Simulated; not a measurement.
## Cs₂O (R-3m), clamped-ion strain scan

Computed with an electronic-structure code, DFT LDA, scalar-relativistic, plane waves, PAW. Settings: plane waves to 420 eV, k-mesh 9×9×9 (Γ-centred), Gaussian smearing 0.05 eV. No spin polarisation. Energies are free energies at this smearing, counted from the undisturbed cell; pressure is positive in compression.

The starting cell (as given, not relaxed at this level; it stands at -2.2 GPa, and it needn't be the usual structure):

```
Cs O
1.0
     2.12800    1.22860    6.33000
    -2.12800    1.22860    6.33000
     0.00000   -2.45720    6.33000
Cs O
2 1
Direct
  0.25600 0.25600 0.25600
  0.74400 0.74400 0.74400
  0.00000 0.00000 0.00000
```

The cell is strained by ε times the Voigt pattern (0, 1, 0, 0, 0, 0) (xx, yy, zz, yz, xz, xy; engineering shear) with fractional coordinates fixed.

(ε, ΔE (meV/atom)): (-0.1500, 8.3), (-0.0750, -20.7), (0.0000, 0.0), (0.0375, 22.3), (0.1125, 83.2)

Cost: 5 of the runs behind this (LDA single point; inputs of 3 atoms) needed 10 to 26 s of wall time each (median 21 s), on one thread (processor not recorded). The program was a development build.
